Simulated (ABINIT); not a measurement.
# YS (Fm-3m) in ABINIT: single point with LDA

Aim: the single point of YS with LDA.

Program: ABINIT 10.8.3 (patched build). These are calculated values, not measurements. Logs are shortened: lines on timing, memory, paths and dates and some standing lists are left out, and cuts for length are marked. The log counts tension as positive stress, the text compression.

### 1 Starting point

It takes space group Fm-3m (No. 225, cubic). Conventional cell: a = 5.487 Å, b = 5.487 Å, c = 5.487 Å, α = 90.00°, β = 90.00°, γ = 90.00°. Around Y (site symmetry m-3m) lie 6 S at 2.74 Å. Around S (site symmetry m-3m) lie 6 Y at 2.74 Å.

### 2 Single point, LDA

Contents of run.abi:

```
# Pseudopotentials
pp_dirpath "./"
pseudos "Y.upf, S.upf"

# Structure
acell 7.3323396406 7.3323396406 7.3323396406
rprim
     0.0000000000     0.7071067812     0.7071067812
     0.7071067812     0.0000000000     0.7071067812
     0.7071067812     0.7071067812     0.0000000000
ntypat 2
znucl 39 16
natom 2
typat 1 2
xred
     0.5000000000     0.5000000000     0.5000000000
     0.0000000000     0.0000000000     0.0000000000

# Plane-wave basis
ecut 30.0

# k points
kptopt 1
ngkpt 6 6 6
nshiftk 1
shiftk 0.0 0.0 0.0

# Exchange and correlation
ixc 7

# Bands and occupations
nband 13
occopt 3
tsmear 0.00183747

# SCF cycle
nstep 100
tolvrs 1.0e-10

# Output
iomode 3
prtwf 0
prtden 0
prteig 0
prtebands 0
```

Potentials or basis: PseudoDojo NC SR LDA v0.4.1 standard.

Run with:

```console
$ abinit run.abi > log 2>&1
```

run.abo:

```text
.Version 10.8.3 of ABINIT
 Symmetries : space group Fm -3 m (#225); Bravais cF (face-center cubic)
================================================================================
 Values of the parameters that define the memory need of the present run
     intxc =       0    ionmov =       0      iscf =       7    lmnmax =       6
     lnmax =       6     mgfft =      40  mpssoang =       3    mqgrid =    3001
     natom =       2  nloc_mem =       1    nspden =       1   nspinor =       1
    nsppol =       1      nsym =      48    n1xccc =    2501    ntypat =       2
    occopt =       3   xclevel =       1
       mpw =        2202          nfft =       64000          nkpt =          16
================================================================================
================================================================================

--------------------------------------------------------------------------------
------------- Echo of variables that govern the present computation ------------
--------------------------------------------------------------------------------
 -outvars: echo values of preprocessed input variables --------
            acell      7.3323396406E+00  7.3323396406E+00  7.3323396406E+00 Bohr
              amu      8.89058500E+01  3.20660000E+01
             ecut      3.00000000E+01 Hartree
              ixc           7
         kptrlatt        6    0    0      0    6    0      0    0    6
          kptrlen      4.39940378E+01
            natom           2
            nband          13
            ngfft          40      40      40
             nkpt          16
            nstep         100
             nsym          48
           ntypat           2
           occopt           3
           prtden           0
        prtebands           0
           prteig           0
            prtwf           0
            rprim      0.0000000000E+00  7.0710678120E-01  7.0710678120E-01
                       7.0710678120E-01  0.0000000000E+00  7.0710678120E-01
                       7.0710678120E-01  7.0710678120E-01  0.0000000000E+00
          spgroup         225
           tolvrs      1.00000000E-10
           tsmear      1.83747000E-03 Hartree
            typat      1  2
           xangst      2.7436499982E+00  2.7436499982E+00  2.7436499982E+00
                       0.0000000000E+00  0.0000000000E+00  0.0000000000E+00
            xcart      5.1847470819E+00  5.1847470819E+00  5.1847470819E+00
                       0.0000000000E+00  0.0000000000E+00  0.0000000000E+00
             xred      5.0000000000E-01  5.0000000000E-01  5.0000000000E-01
                       0.0000000000E+00  0.0000000000E+00  0.0000000000E+00
            znucl       39.00000   16.00000

================================================================================

 chkinp: Checking input parameters for consistency.

================================================================================
== DATASET  1 ==================================================================

--- !DatasetInfo
iteration_state: {dtset: 1, }
dimensions: {natom: 2, nkpt: 16, mband: 13, nsppol: 1, nspinor: 1, nspden: 1, mpw: 2202, }
cutoff_energies: {ecut:  30.0, pawecutdg:  -1.0, }
electrons: {nelect:   1.70000000E+01, charge:   0.00000000E+00, occopt:   3.00000000E+00, tsmear:   1.83747000E-03, }
meta: {optdriver: 0, ionmov: 0, optcell: 0, iscf: 7, paral_kgb: 0, }
...

 Exchange-correlation functional for the present dataset will be:
  LDA: Perdew-Wang 92 LSD fit to Ceperley-Alder data - ixc=7
  J.P.Perdew and Y.Wang, PRB 45, 13244 (1992)

 Real(R)+Recip(G) space primitive vectors, cartesian coordinates (Bohr,Bohr^-1):
 R(1)=  0.0000000  5.1847471  5.1847471  G(1)= -0.0964367  0.0964367  0.0964367
 R(2)=  5.1847471  0.0000000  5.1847471  G(2)=  0.0964367 -0.0964367  0.0964367
 R(3)=  5.1847471  5.1847471  0.0000000  G(3)=  0.0964367  0.0964367 -0.0964367
 Unit cell volume ucvol=  2.7874862E+02 bohr^3
 Angles (23,13,12)=  6.00000000E+01  6.00000000E+01  6.00000000E+01 degrees

 getcut: wavevector=  0.0000  0.0000  0.0000  ngfft=  40  40  40
         ecut(hartree)=     30.000   => boxcut(ratio)=   2.21254

 getcut : COMMENT -
  Note that boxcut > 2.2 ; recall that boxcut=Gcut(box)/Gcut(sphere) = 2
  is sufficient for exact treatment of convolution.
  Such a large boxcut is a waste : you could raise ecut
  e.g. ecut=   36.715090 Hartrees makes boxcut=2

--- Pseudopotential description ------------------------------------------------
- pspini: atom type   1  psp file is ./Y.upf
12 -1012 2 -1 1724                            pspcod,pspxc,lmax,lloc,mmax
     nproj     2     2     2

- pspini: atom type   2  psp file is ./S.upf
12 -1012 2 -1 1132                            pspcod,pspxc,lmax,lloc,mmax
     nproj     2     2     2

   4.61356209E+02                                ecore*ucvol(ha*bohr**3)
--------------------------------------------------------------------------------

================================================================================

--- !BeginCycle
iteration_state: {dtset: 1, }
solver: {iscf: 7, nstep: 100, nline: 4, wfoptalg: 0, }
tolerances: {tolvrs: 1.00E-10, }
...

     iter   Etot(hartree)      deltaE(h)  residm     vres2
 ETOT  1  -52.045605300823    -5.205E+01 4.724E-02 8.598E+01
 ETOT  2  -52.075900063553    -3.029E-02 1.155E-03 2.074E+01
 ETOT  3  -52.078965547615    -3.065E-03 1.475E-03 2.238E-02
 ETOT  4  -52.078969382416    -3.835E-06 4.976E-04 1.320E-04
 ETOT  5  -52.078969424580    -4.216E-08 1.065E-04 3.614E-06
 ETOT  6  -52.078969427857    -3.277E-09 2.524E-04 1.022E-07
 ETOT  7  -52.078969428180    -3.226E-10 6.685E-05 1.100E-09
 ETOT  8  -52.078969428216    -3.657E-11 1.509E-04 4.784E-11

 At SCF step    8       vres2   =  4.78E-11 < tolvrs=  1.00E-10 =>converged.

 Cartesian components of stress tensor (hartree/bohr^3)
  sigma(1 1)=  1.51110467E-04  sigma(3 2)=  0.00000000E+00
  sigma(2 2)=  1.51110467E-04  sigma(3 1)=  0.00000000E+00
  sigma(3 3)=  1.51110467E-04  sigma(2 1)=  0.00000000E+00

--- !ResultsGS
iteration_state: {dtset: 1, }
comment   : Summary of ground state results
lattice_vectors:
- [  0.0000000,   5.1847471,   5.1847471, ]
- [  5.1847471,   0.0000000,   5.1847471, ]
- [  5.1847471,   5.1847471,   0.0000000, ]
lattice_lengths: [   7.33234,    7.33234,    7.33234, ]
lattice_angles: [ 60.000,  60.000,  60.000, ] # degrees, (23, 13, 12)
lattice_volume:   2.7874862E+02
convergence: {deltae: -3.657E-11, res2:  4.784E-11, residm:  1.509E-04, diffor: null, }
etotal    :  -5.20789694E+01
entropy   :   0.00000000E+00
fermie    :   3.58767963E-01
cartesian_stress_tensor: # hartree/bohr^3
- [  1.51110467E-04,   0.00000000E+00,   0.00000000E+00, ]
- [  0.00000000E+00,   1.51110467E-04,   0.00000000E+00, ]
- [  0.00000000E+00,   0.00000000E+00,   1.51110467E-04, ]
pressure_GPa:  -4.4458E+00
xred      :
- [  5.0000E-01,   5.0000E-01,   5.0000E-01,  Y]
- [  0.0000E+00,   0.0000E+00,   0.0000E+00,  S]
cartesian_forces: # hartree/bohr
- [ -0.00000000E+00,  -0.00000000E+00,  -0.00000000E+00, ]
- [ -0.00000000E+00,  -0.00000000E+00,  -0.00000000E+00, ]
force_length_stats: {min:   0.00000000E+00, max:   0.00000000E+00, mean:   0.00000000E+00, }
...

 Integrated electronic density in atomic spheres:
 ------------------------------------------------
 Atom  Sphere_radius  Integrated_density
    1        2.00000          7.54747120
    2        2.00000          4.01253962
================================================================================

 ----iterations are completed or convergence reached----

 Mean square residual over all n,k,spin=   12.985E-07; max=  15.086E-05
 reduced coordinates (array xred) for    2 atoms
       0.500000000000      0.500000000000      0.500000000000
       0.000000000000      0.000000000000      0.000000000000
 rms dE/dt=  0.0000E+00; max dE/dt=  0.0000E+00; dE/dt below (all hartree)
    1       0.000000000000      0.000000000000      0.000000000000
    2       0.000000000000      0.000000000000      0.000000000000

 cartesian coordinates (angstrom) at end:
    1      2.74364999819177     2.74364999819177     2.74364999819177
    2      0.00000000000000     0.00000000000000     0.00000000000000

 cartesian forces (hartree/bohr) at end:
    1     -0.00000000000000    -0.00000000000000    -0.00000000000000
    2     -0.00000000000000    -0.00000000000000    -0.00000000000000
 frms,max,avg= 0.0000000E+00 0.0000000E+00   0.000E+00  0.000E+00  0.000E+00 h/b

 cartesian forces (eV/Angstrom) at end:
    1     -0.00000000000000    -0.00000000000000    -0.00000000000000
    2     -0.00000000000000    -0.00000000000000    -0.00000000000000
 frms,max,avg= 0.0000000E+00 0.0000000E+00   0.000E+00  0.000E+00  0.000E+00 e/A
 length scales=  7.332339640600  7.332339640600  7.332339640600 bohr
              =  3.880107037774  3.880107037774  3.880107037774 angstroms
 Fermi (or HOMO) energy (hartree) =   0.35877   Average Vxc (hartree)=  -0.40340
 Eigenvalues (hartree) for nkpt=  16  k points:
 kpt#   1, nband= 13, wtk=  0.00463, kpt=  0.0000  0.0000  0.0000 (reduced coord)
  -1.23347   -0.49740   -0.49740   -0.49740   -0.19654    0.23231    0.23231    0.23231
   0.34761    0.34761    0.34761    0.37846    0.37846
      occupation numbers for kpt#   1
   2.00000    2.00000    2.00000    2.00000    2.00000    2.00000    2.00000    2.00000
   1.99540    1.99540    1.99540    0.00004    0.00004
 prteigrs : prtvol=0 or 1, do not print more k-points.

--- !EnergyTerms
iteration_state     : {dtset: 1, }
comment             : Components of total free energy in Hartree
kinetic             :  1.55517085777464E+01
hartree             :  6.60440878224133E+00
xc                  : -1.11991343287700E+01
Ewald energy        : -4.16446584948104E+01
psp_core            :  1.65509774411217E+00
local_psp           : -2.87835826714012E+01
non_local_psp       :  5.73729721785443E+00
internal            : -5.20788631730272E+01
'-kT*entropy'       : -1.06255188890037E-04
total_energy        : -5.20789694282161E+01
total_energy_eV     : -1.41714095240382E+03
band_energy         : -4.49709037403380E+00
...

 Cartesian components of stress tensor (hartree/bohr^3)
  sigma(1 1)=  1.51110467E-04  sigma(3 2)=  0.00000000E+00
  sigma(2 2)=  1.51110467E-04  sigma(3 1)=  0.00000000E+00
  sigma(3 3)=  1.51110467E-04  sigma(2 1)=  0.00000000E+00

-Cartesian components of stress tensor (GPa)         [Pressure= -4.4458E+00 GPa]
- sigma(1 1)=  4.44582343E+00  sigma(3 2)=  0.00000000E+00
- sigma(2 2)=  4.44582343E+00  sigma(3 1)=  0.00000000E+00
- sigma(3 3)=  4.44582343E+00  sigma(2 1)=  0.00000000E+00

== END DATASET(S) ==============================================================
================================================================================

 -outvars: echo values of variables after computation  --------
            acell      7.3323396406E+00  7.3323396406E+00  7.3323396406E+00 Bohr
           etotal     -5.2078969428E+01
            fcart     -0.0000000000E+00 -0.0000000000E+00 -0.0000000000E+00
                      -0.0000000000E+00 -0.0000000000E+00 -0.0000000000E+00
            rprim      0.0000000000E+00  7.0710678120E-01  7.0710678120E-01
                       7.0710678120E-01  0.0000000000E+00  7.0710678120E-01
                       7.0710678120E-01  7.0710678120E-01  0.0000000000E+00
           strten      1.5111046701E-04  1.5111046701E-04  1.5111046701E-04
                       0.0000000000E+00  0.0000000000E+00  0.0000000000E+00
           xangst      2.7436499982E+00  2.7436499982E+00  2.7436499982E+00
                       0.0000000000E+00  0.0000000000E+00  0.0000000000E+00
             xred      5.0000000000E-01  5.0000000000E-01  5.0000000000E-01
                       0.0000000000E+00  0.0000000000E+00  0.0000000000E+00
 Calculation completed.
```

It took 8.9 s on 1 thread of Intel Xeon 6975P-C (Granite Rapids), shared host; peak memory 0.07 GiB.

Results:

```
Free energy                                           : -1417.1410 eV
Band gap on the k mesh                                : none (metal or under the smearing width)
Valence electrons inside the program's atomic spheres : Y 7.55; S 4.01
```

Levels at points of the mesh, in eV from the Fermi level:
```
           k point  band 7  band 8  band 9  band 10  band 11  band 12
(0.00, 0.00, 0.00)   -3.44   -3.44   -0.30    -0.30    -0.30     0.54
(0.50, 0.00, 0.00)   -5.32   -5.32    1.96     2.59     2.67     2.67
(0.50, 0.50, 0.00)   -4.15   -4.15   -2.45     1.78     3.04     3.70
```

Caveat: the cutoff is too short for stress, so the log's stress isn't used.
